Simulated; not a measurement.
**BP: energy along a strain**

BP, P6_3mc, a = 3.188 Å, c = 5.290 Å (as given, not relaxed at this level: -4.7 GPa, forces to 0.01 eV/Å). This isn't the usual stable structure of the compound. The program: LDA, PAW, 420 eV, Γ-centred 12×12×6 mesh on 4 atoms, Gaussian smearing 0.05 eV; no spin polarisation. Cell vectors (Å): 3.188 0.000 0.000; -1.594 2.761 0.000; 0.000 0.000 5.290. The cell is strained by x per cent times the pattern (0 0 0 0 1 0) in the order xx yy zz yz xz xy (engineering shears), with fractional coordinates held. y is the free energy over the start, V0 = 11.643 Å³/atom. Symmetry makes y even in x.

```tsv
x (%)	y (meV/atom)
-2.00	?
-1.00	0.52
0.00	0.00
0.50	0.13
0.75	0.29
1.25	0.81
1.50	1.17
1.75	1.60
```

Fit y = c2 x² + c4 x⁴ to the other rows, get the stiffness along the pattern, and predict the missing energy.

Least squares on the rows shown. y = 0.5156 x² + 0.002162 x⁴. The clamped-ion stiffness p·C·p = 2 × 5.156 eV × 160.2 / 11.643 Å³ = 142 GPa, which is C55 in these axes (second derivative at the start, which stands under stress). At x = -2.00 the fit asked for gives 2.10 meV/atom. The run gave 2.08 meV/atom, so the fit is 0.02 meV/atom too high, a small miss on the scale of the series.

Cost: 8 of the runs behind this (LDA single point; inputs of 4 atoms) took 2.3 to 11 s of wall time each (median 9 s), on one thread (processor not recorded). Launch command: `dft run input.yaml --threads 1 --pin off --max-ram 1228MiB --backend cpu --events-out ev --progress --plain --runs-dir out`. The program was a development build.
